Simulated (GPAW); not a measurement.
InRh:

```
In Rh
1.0
     3.19600    0.00000    0.00000
     0.00000    3.19600    0.00000
     0.00000    0.00000    3.19600
In Rh
1 1
Direct
  0.50000 0.50000 0.50000
  0.00000 0.00000 0.00000
```

Base run:

| Property | Result |
| --- | --- |
| Program | GPAW 26.7.0 |
| Functional | PBEsol |
| Potentials or basis | PAW data sets generated in the run's folder for this functional |
| Cutoff | 600 eV |
| Basis | pw |
| k mesh | 8 × 8 × 8 |
| Occupations | fermi-dirac, width 0.05 eV |
| Spin | no spin polarisation |

Its results: pressure -0.4 GPa.

Q: The run is repeated on the same cell with these changes: functional from PBEsol to LDA; potentials or basis from PAW data sets generated in the run's folder for this functional to the program's PAW data sets (release 1.2.1) made for this functional. What comes out?

A: Pressure -5.2 GPa.

Wall times with 2 atoms in the input: PBEsol single point, 16 s; LDA band structure, 39 s. They ran on one thread of Arm Neoverse V2. This isn't a like-for-like benchmark. The hosts were shared with other jobs, which can slow a run.
